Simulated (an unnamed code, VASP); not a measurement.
**Two plane-wave programs on GaP**

The input INCAR:

```
ALGO = Fast
EDIFF = 1E-6
ENCUT = 500
GGA = PE
ISIF = 2
ISMEAR = -1
LASPH = True
LCHARG = False
LREAL = False
LWAVE = False
NBANDS = 16
NELM = 100
PREC = Accurate
SIGMA = 0.05
```

Contents of KPOINTS:

```
k-points
0
Gamma
  8 8 4
```

File POSCAR:

```
GaP
1.0
    3.8417188846      0.0000000000      0.0000000000
   -1.9208594423      3.3270261483      0.0000000000
    0.0000000000      0.0000000000      6.3329327300
Ga P
2 2
Direct
    0.3333333333      0.6666666667      0.0000544900
    0.6666666667      0.3333333333      0.5000544900
    0.3333333333      0.6666666667      0.3739455100
    0.6666666667      0.3333333333      0.8739455100
```

KPOINTS_OPT

```
path GMKGALHA,LM,KH
15
line-mode
reciprocal
 0.0000000000  0.0000000000  0.0000000000  G
 0.5000000000  0.0000000000  0.0000000000  M

 0.5000000000  0.0000000000  0.0000000000  M
 0.3333333333  0.3333333333  0.0000000000  K

 0.3333333333  0.3333333333  0.0000000000  K
 0.0000000000  0.0000000000  0.0000000000  G

 0.0000000000  0.0000000000  0.0000000000  G
 0.0000000000  0.0000000000  0.5000000000  A

 0.0000000000  0.0000000000  0.5000000000  A
 0.5000000000  0.0000000000  0.5000000000  L

 0.5000000000  0.0000000000  0.5000000000  L
 0.3333333333  0.3333333333  0.5000000000  H

 0.3333333333  0.3333333333  0.5000000000  H
 0.0000000000  0.0000000000  0.5000000000  A

 0.5000000000  0.0000000000  0.5000000000  L
 0.5000000000  0.0000000000  0.0000000000  M

 0.3333333333  0.3333333333  0.0000000000  K
 0.3333333333  0.3333333333  0.5000000000  H
```

Contents of input.yaml:

```yaml
crystal:
  lattice:
    - [3.8417188846, 0.0, 0.0]
    - [-1.9208594423, 3.3270261483, 0.0]
    - [0.0, 0.0, 6.33293273]
  atoms:
    - { symbol: Ga, position: [0.3333333333, 0.6666666667, 5.449e-05] }
    - { symbol: Ga, position: [0.6666666667, 0.3333333333, 0.50005449] }
    - { symbol: P, position: [0.3333333333, 0.6666666667, 0.37394551] }
    - { symbol: P, position: [0.6666666667, 0.3333333333, 0.87394551] }
hamiltonian:
  xc: pbe
  pseudopotentials: { kind: paw }
kpoints:
  mp_grid: { grid: [8, 8, 4] }
  band_path:
    path:
      - [[0.0, 0.0, 0.0], [0.5, 0.0, 0.0], [0.3333333333, 0.3333333333, 0.0], [0.0, 0.0, 0.0], [0.0, 0.0, 0.5], [0.5, 0.0, 0.5], [0.3333333333, 0.3333333333, 0.5], [0.0, 0.0, 0.5]]
      - [[0.5, 0.0, 0.5], [0.5, 0.0, 0.0]]
      - [[0.3333333333, 0.3333333333, 0.0], [0.3333333333, 0.3333333333, 0.5]]
    npoints: 14
scf:
  occupations: { method: fermi_dirac, width: 0.05 }
  n_extra_bands: 10
output:
  forces: true
  stress: true
  eigenvalues: true
  fatbands: false
```

Measurements of this composition are mostly on another form, of space group No. 216.

Alike in both runs: task band structure; functional PBE; k mesh 8 × 8 × 4; occupations fermi-dirac, width 0.05 eV; no spin polarisation.

```csv
,VASP,unnamed code
version,VASP 6.6.1,unnamed code
potentials or method,"VASP PAW PBE potentials, release 64 (Ga, P)",unnamed-code PAW
plane-wave cutoff (eV),500,420
valence electrons in the cell,16,36
```

```csv
,VASP,unnamed code,unnamed code less VASP
gap on the k mesh at the Fermi level (eV),1.42,1.37,-0.049
least direct gap on the mesh (eV),1.42,1.37,-0.049
gap along the band path (eV),1.42,1.37,-0.048
pressure (GPa),3.9,2.5,-1.45
largest component of the traceless stress (GPa),0.06,0.03,-0.030
rms of the force components (eV/Å),0.005,0.002,-0.0033
```

Atom by atom the forces differ by 0.003 eV/Å (rms over components). With one functional, cell and mesh, what is left measures potentials, basis and numerics. The two sets of potentials don't hold the same shells in valence.

Time and hardware:

- unnamed code: 24 s of wall time on 2 threads of an AMD EPYC (Zen 3), started by `dft run input.yaml --threads 2 --pin off --max-ram 5632MiB --backend cpu --events-out ev --progress --plain --runs-dir out`.

Each run was timed once on a host shared with other jobs, which can slow it. A run may also have computed things that aren't shown. The unnamed code was a development build. These times show the scale of the cost.
